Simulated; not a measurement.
## Settings compared: SiO2

Run with:

```bash
dft run input.yaml --threads 1 --pin off --max-ram 2560MiB --backend cpu --events-out ev --progress --plain --runs-dir out
```

The input file (plane waves):

```yaml
crystal:
  lattice:
    - [4.85882291, 0.0, 0.0]
    - [-2.42941145, 4.20786522, 0.0]
    - [0.0, 0.0, 5.34529846]
  atoms:
    - { symbol: Si, position: [0.4699, 0.0, 0.33333] }
    - { symbol: Si, position: [0.0, 0.4699, 0.66666] }
    - { symbol: Si, position: [0.5301, 0.5301, 0.0] }
    - { symbol: O, position: [0.413, 0.2668, 0.214] }
    - { symbol: O, position: [0.7332, 0.1462, 0.54733] }
    - { symbol: O, position: [0.8538, 0.587, 0.88067] }
    - { symbol: O, position: [0.2668, 0.413, 0.786] }
    - { symbol: O, position: [0.1462, 0.7332, 0.45267] }
    - { symbol: O, position: [0.587, 0.8538, 0.11933] }
  symmetry: { tolerance: 0.0003 }
kpoints:
  mp_grid: { grid: [4, 4, 4], shift: [0, 0, 0] }
magnetization:
  spin_polarized: false
scf:
  occupations: { method: fermi_dirac, width: 0.0111 }
hamiltonian:
  pseudopotentials: { kind: paw }
  xc: r2scan
basis:
  ecutwfc: 500
output:
  forces: true
  stress: true
  eigenvalues: true
  write_density: true
  write_potential: true
  elf: true
  volumetric_format: npy
```

Origin of the cell: a database entry, scaled a little.

Output of this run (shortened):

```
SCF iter   1: F=—  HF=-5339.886959 eV  Δρ=7.02e-3  dr2=5.29e-2  dr2_τ=8.77e-1
SCF iter   2: F=—  HF=-5340.158803 eV  Δρ=4.75e-3  dr2=1.69e-2  dr2_τ=1.21e-3  defer=32
SCF iter   3: F=—  HF=-5340.156194 eV  Δρ=5.33e-4  dr2=1.75e-4  dr2_τ=1.39e-4  defer=32
SCF iter   4: F=—  HF=-5340.156267 eV  Δρ=2.11e-4  dr2=2.21e-5  dr2_τ=2.05e-6  defer=32
SCF iter   5: F=—  HF=-5340.156272 eV  Δρ=7.97e-5  dr2=6.33e-6  dr2_τ=3.44e-7  defer=32
SCF iter   6: F=—  HF=-5340.156272 eV  Δρ=4.17e-5  dr2=1.76e-6  dr2_τ=3.12e-8  defer=32
SCF iter   7: F=-5340.156272 eV  HF=-5340.156272 eV  Δρ=6.47e-6  dr2=4.05e-8  dr2_τ=1.40e-9
SCF 1 converged in 7 iterations: F = -5340.156272 eV  dr2 = 4.05e-8
SCF converged after 7 iterations
Free energy (F): -5340.156272 eV
Harris-Foulkes:  -5340.156272 eV  (|F-HF|=5.19e-9)
Internal energy: -5340.156272 eV  (E = F + TS)
E sigma→0 (E₀):  -5340.156272 eV
Fermi energy:    5.824644 eV
--- Per-component energies (eV) ---
  E_band       = -230.249586
  E_kinetic    = 1224.259168
  E_local      = -2933.171954  (includes V_loc(G=0)·N_el)
  E_nonlocal   = 356.809158
  E_hartree    = 1055.091046
  E_xc         = -602.863551
  E_vxc        = -797.764257  (∫ρ·V_xc dr)
  E_paw        = -2527.228016  (= ΣΔE_a)
  E_vpaw       = -240.427948  (= ΣTr[D̂ρ^β])
  E_aug_tail   = 0.006417  (compensation charges beyond the density's cutoff)
  E_vtau       = 49.862729  (kinetic-family band-sum trace: ∫τ·v_τ [+ j·A + Jᵃ·Aᵃ] dr)
  E_ewald      = -1912.637595
  E_core_change = -0.420944  (= ΣΔE_core)
  E_smearing   = -0.000000  (= −TS)
  Σ components = -5340.156272   (vs F -5340.156272, Δ=0.00e0)
--- Forces (eV/Å), atoms counted from 1 ---
  atom   1  Si     0.041201    -0.000000     0.000000
  atom   2  Si    -0.020600     0.035681    -0.000000
[… 2 lines left out …]
  atom   5  O      0.148523    -0.448461     0.218603
  atom   6  O      0.314117     0.352856     0.218603
  atom   7  O      0.314117    -0.352856    -0.218603
  atom   8  O     -0.462641    -0.095606    -0.218603
  atom   9  O      0.148523     0.448461    -0.218603
  max |Σ_I F_I| component: 8.33e-17 eV/Å
--- Stress (GPa, compression-positive) ---
        9.305325      -0.000000       0.000000
       -0.000000       9.305325       0.000000
        0.000000       0.000000       9.279204
  P = ⅓ Tr σ = 9.2966 GPa (92.966 kbar)
```

The same input was run again with these changes:

1. `total_charge` default → 1
2. `scf.algorithm` default → direct_min; `hamiltonian.xc` r2scan → rpbe
3. `basis.ecutwfc` 500 → "33.1 Ry"
4. `magnetization` { spin_polarized: false } → { spin_polarized: true, spin_orbit: true }; `hamiltonian.pseudopotentials` { kind: paw } → { kind: nc }; `scf.max_iter` default → 60; typed moments: none

| run | end | SCF iterations | P (GPa) | max force component (eV/Å) | moment (μB) | ΔE(σ→0) (meV/atom) |
| --- | --- | --- | --- | --- | --- | --- |
| base | converged | 7 | 9.30 | 0.463 | – | 0 |
| 1 | converged | 7 | – | 0.535 | – | – |
| 2 | converged | 5 | 18.60 | 0.812 | – | – |
| 3 | converged | 7 | 9.30 | 0.463 | – | 0.62 |
| 4 | input refused | 0 | – | – | – | – |

Energies are compared only where functional, datasets, charge and starting cell are the same.

Run 1: charged cell with a uniform background, whose pressure depends on convention; no moments, though an odd count or open d shells may carry them; the k mesh is coarse if the cell is a metal.
Run 2: forces of this functional can be a tenth off on datasets made under PBE.
Run 3: the cutoff lies below the datasets' advice.

Time of the base run: 16 s on 1 thread of Arm Neoverse V1, with other jobs on the host, peak memory 0.5 GiB, from the program's own first density.
